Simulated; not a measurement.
The system is SrMn2As2.

```
CELL_PARAMETERS angstrom
4.07631 0.00000 0.00000
-2.03815 3.53019 0.00000
0.00000 0.00000 7.35147
ATOMIC_POSITIONS crystal
Sr 0.00000 0.00000 0.00000
As 0.33333 0.66667 0.28204
As 0.66667 0.33333 0.71796
Mn 0.33333 0.66667 0.61232
Mn 0.66667 0.33333 0.38768
```

The cell is a database's computed one.

Alike in all runs: program unnamed; functional PBE; potentials or basis built-in PAW; cutoff 420 eV (not typed: the program's choice for these potentials); k mesh 8 × 8 × 4; occupations fermi-dirac, width 0.05 eV.

Starts and where they ended:

| start | free energy over the lowest (meV/atom) | net moment (μB) | site or absolute moments (μB) | gap |
| --- | --- | --- | --- | --- |
| collinear spin, ferrimagnetic start of up to 4 μB | 0.0 | 0.00 | Sr -0.00; As +0.02, -0.02; Mn +3.32, -3.32 | none (metal or under the smearing width) |
| collinear spin, random start of up to 2.28 μB | 0.0 | 0.00 | Sr +0.00; As +0.02, -0.02; Mn +3.32, -3.32 | none (metal or under the smearing width) |
| collinear spin, antiferromagnetic start of up to 4 μB | 0.0 | 0.00 | Sr +0.00; As +0.02, -0.02; Mn +3.32, -3.32 | none (metal or under the smearing width) |
| collinear spin, ferromagnetic start of up to 4 μB | 106.6 | 5.70 | Sr +0.01; As -0.10; Mn +2.71 | none (metal or under the smearing width) |
| no spin polarisation | 332.1 | - | - | none (metal or under the smearing width) |

The spin-polarised runs without a constraint all converged, yet they end up to 107 meV/atom apart: a converged run can sit in a state that isn't the lowest. Allowing spin polarisation gains 332 meV/atom. A still lower state may exist.

Caveats: the starting moments weren't kept (some runs); the magnetic or orbital state may not be the lowest (some runs); forces of over 1 eV/Å show positions far from the minimum, so gaps and moduli don't describe the material at rest (some runs).

Timing: 5 timed runs behind this (PBE single point; inputs of 5 atoms) took 4.1 to 38 s of wall time each (median 27 s), on 2 threads of Arm Neoverse V2. Launch command: `dft run input.yaml --threads 2 --pin off --max-ram 5632MiB --backend cpu --events-out ev --progress --plain --runs-dir out`. The hosts were shared with other jobs. The program was a development build.
